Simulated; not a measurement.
Crystal: TePb.

```
Pb Te
1.0
     0.00000    3.23100    3.23100
     3.23100    0.00000    3.23100
     3.23100    3.23100    0.00000
Pb Te
1 1
Direct
  0.00000 0.00000 0.00000
  0.50000 0.50000 0.50000
```

Base run:

```yaml
Program: an electronic-structure code
Functional: PBEsol
Potentials_or_basis: all-electron LAPW, scalar-relativistic
Cutoff: 179 eV (chosen from the basis error)
Basis_error_allowed: 0.001 eV/atom
k_mesh: 7 × 7 × 7
Occupations: fermi-dirac, width 0.05 eV
Spin: no spin polarisation
```

Its results: pressure -0.4 GPa.

The run is repeated on the same cell with these changes: functional from PBEsol to r2SCAN. What comes out?

Pressure 1.5 GPa.

Timing: of two timed runs behind this (inputs of 2 atoms), the shorter took 8 s of wall time and the longer 19 s, on one thread of Arm Neoverse V2. The hosts were shared, so the times are rough. The program was a development build.
